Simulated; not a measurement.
HgS under changes of volume

One of the cells (25.047 Å³/atom); the others are scaled copies at fixed shape and fractional positions:

```xyz
2
Lattice="0.0000 2.9259 2.9259 2.9259 0.0000 2.9259 2.9259 2.9259 0.0000" Properties=species:S:1:pos:R:3 pbc="T T T"
Hg    0.0000    0.0000    0.0000
S     4.3888    4.3888    4.3888
```

Measurements of this composition are mostly on another form, of space group No. 152.

| Property | Result |
| --- | --- |
| Program | unnamed code |
| Functional | CAM-B3LYP |
| Potentials or basis | built-in PAW |
| Cutoff | 420 eV (not typed: the program's choice for these potentials) |
| k mesh | 4 × 4 × 4 |
| Occupations | fermi-dirac, width 0.05 eV |
| Spin | no spin polarisation |

| volume (Å³/atom) | energy over the lowest point (meV/atom) | pressure (GPa) | gap on the mesh (eV) |
| --- | --- | --- | --- |
| 23.544 | 66.84 | 8.8 | 3.12 |
| 24.045 | 42.68 | 6.7 | 3.07 |
| 24.546 | 24.46 | 4.9 | 3.03 |
| 25.047 | ? | ? | ? |
| 25.548 | 3.63 | 1.8 | 2.93 |
| 26.049 | 0.00 | 0.5 | 2.88 |
| 26.550 | 0.17 | -0.6 | 2.83 |

Question: What does the run at 25.047 Å³/atom give?

Answer: Energy over the lowest point 11.66 meV/atom; pressure 3.3 GPa; gap on the mesh 2.98 eV.

Worked out: A Birch-Murnaghan fit of order 3 (a polynomial in V^(-2/3)) to the other rows has its minimum at 26.27 Å³/atom with B0 = V·E''(V) = 62 GPa and B' = 4.6. It gives 11.65 meV/atom at 25.047 Å³/atom, against the run's 11.66, and -dE/dV = 3.3 GPa, against 3.3. A straight line through the other rows of the gap, of slope -2.41 eV per unit of ln V (its deformation potential), gives 2.97 eV, against the run's 2.98.

Energies are extrapolated to zero smearing.

Caveats: all runs use coarse meshes; spin-orbit coupling is left out, which moves the levels of the heavy elements; the PAW data sets come from PBE, with cores solved anew for the run's functional, which leaves a small shift of forces and pressure; the thresholds are loose for stress.

Cost: 7 timed runs behind this (CAM-B3LYP single point; inputs of 2 atoms) needed 9 to 9.7 s of wall time each (median 9.6 s), on 2 threads of Intel Xeon Platinum 8581C (Emerald Rapids). Launch command: `dft run input.yaml --threads 2 --pin off --max-ram 5632MiB --backend cpu --events-out ev --progress --plain --runs-dir out`. The hosts were shared, so the times are rough. The program was a development build.
